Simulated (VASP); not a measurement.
Wanted: the native input for a VASP 6.6.1 run.

| Item | Value |
| --- | --- |
| Task | single point |
| Functional | PBE |
| Potentials or basis | VASP PAW PBE potentials, release 64 (Ti_sv, Si) |
| Cutoff | 520 eV |
| k mesh | 6 × 10 × 8 |
| Occupations | gaussian, width 0.1 eV |
| Spin | no spin polarisation |
| Dipole correction | no |
| Further INCAR settings | ALGO = Fast; EDIFF = 1e-06; NBANDS = 42 |

The structure of TiSi lies in POSCAR:

```
TiSi
1.0
    6.5316150580      0.0000000000      0.0000000000
    0.0000000000      3.6496800047      0.0000000000
    0.0000000000      0.0000000000      5.0079451543
Ti Si
4 4
Direct
    0.6761375921      0.2500000000      0.3711229489
    0.3238624079      0.7500000000      0.6288770511
    0.8238624079      0.7500000000      0.8711229489
    0.1761375921      0.2500000000      0.1288770511
    0.5441530393      0.2500000000      0.8541902112
    0.4558469607      0.7500000000      0.1458097888
    0.9558469607      0.7500000000      0.3541902112
    0.0441530393      0.2500000000      0.6458097888
```

The cell comes from a database or a generator and needn't be the stable form of this composition.

The input as run:

INCAR

```
ALGO = Fast
EDIFF = 1E-6
ENCUT = 520
GGA = PE
ISIF = 2
ISMEAR = 0
LASPH = True
LCHARG = False
LREAL = False
LWAVE = False
NBANDS = 42
NELM = 100
PREC = Accurate
SIGMA = 0.1
```

KPOINTS

```
k-points
0
Gamma
  6 10 8
```

Potentials or basis: VASP PAW PBE potentials, release 64 (Ti_sv, Si).

Run with:

```bash
$ cat potpaw_PBE.64/Ti_sv/POTCAR potpaw_PBE.64/Si/POTCAR > POTCAR
$ mpirun -np 1 vasp_std > vasp.out
```

It gave:

```json
{"Pressure": "0.0 GPa", "Largest force": "0.010 eV/Å", "Band gap on the k mesh": "none (metal or under the smearing width)"}
```

It took 16 min on 1 thread of Intel(R) Xeon(R) 6975P-C (Granite Rapids) (shared host), peak memory 0.55 GiB.
